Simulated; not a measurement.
Write the native input for the program that does the following.

```yaml
Task: single point
Functional: PBE
Potentials_or_basis: built-in PAW
Cutoff: "420 eV (not typed: the program's choice for these potentials)"
k_mesh: 9 × 9 × 8
Occupations: gaussian, width 0.019 eV
Spin: no spin polarisation
```

NbRu:

```xyz
2
Lattice="3.0000 0.0000 0.0000 0.0000 3.0000 0.0000 0.0000 0.0000 3.3800" Properties=species:S:1:pos:R:3 pbc="T T T"
Ru    1.5000    1.5000    1.6900
Nb    0.0000    0.0000    0.0000
```

One way to write it, as run:

input.yaml

```yaml
crystal:
  lattice:
    - [3.0, 0.0, 0.0]
    - [0.0, 3.0, 0.0]
    - [0.0, 0.0, 3.38]
  atoms:
    - { symbol: Ru, position: [0.5, 0.5, 0.5] }
    - { symbol: Nb, position: [0.0, 0.0, 0.0] }
hamiltonian:
  xc: pbe
  pseudopotentials: { kind: paw }
kpoints:
  mp_grid: { grid: [9, 9, 8] }
scf:
  occupations: { method: gaussian, width: 0.019 }
output:
  forces: true
  stress: true
  eigenvalues: true
```

Potentials or basis: built-in PAW.

Command:

```bash
$ dft run input.yaml --threads 2 --pin off --max-ram 5632MiB --backend cpu --events-out ev --progress --plain --runs-dir out
```

It gave:

* Pressure: 12.8 GPa
* Band gap on the k mesh: none (metal or under the smearing width)

Run time: 2.5 s on 2 threads of Intel(R) Xeon(R) Processor @ 2.50GHz (Skylake/Cascade Lake), on a shared host, peak memory 0.36 GiB.
